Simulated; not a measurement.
The system is Hf.

```
CELL_PARAMETERS angstrom
-1.80500 1.80500 1.80500
1.80500 -1.80500 1.80500
1.80500 1.80500 -1.80500
ATOMIC_POSITIONS crystal
Hf 0.00000 0.00000 0.00000
```

This isn't the form of Hf at room conditions, which is hcp.

Base run:

| Quantity | Value |
| --- | --- |
| Program | unnamed code |
| Functional | LDA |
| Potentials or basis | all-electron LAPW, scalar-relativistic |
| Cutoff | 214 eV |
| Density cutoff | 854 eV |
| Basis error allowed | 0.001 eV/atom |
| k mesh | 10 × 10 × 10 |
| Occupations | fermi-dirac, width 0.05 eV |
| Spin | no spin polarisation |

Its results: pressure -12.6 GPa.

Q: After a change of settings the same cell gave: pressure -5.5 GPa. Which change was it?
A. functional from LDA to PBEsol; potentials or basis from all-electron LAPW, scalar-relativistic to all-electron LAPW, non-relativistic
B. functional from LDA to PBEsol; k mesh from 10 × 10 × 10 to 8 × 8 × 8
C. functional from LDA to PBEsol; occupations from fermi-dirac, width 0.05 eV to gaussian, width 0.1 eV
D. functional from LDA to r2SCAN

A: D.

Not every run made on this cell is shown here.

Wall time of the runs: PBEsol band structure (5 runs), 3.2 to 6 s each; PBEsol single point, 4.3 s; LDA band structure, 6 s; r2SCAN single point, 6.9 s. They ran on one thread of various Arm Neoverse and Intel Xeon processors. This isn't a like-for-like benchmark. The hosts were shared, so the times are rough. The program was a development build.
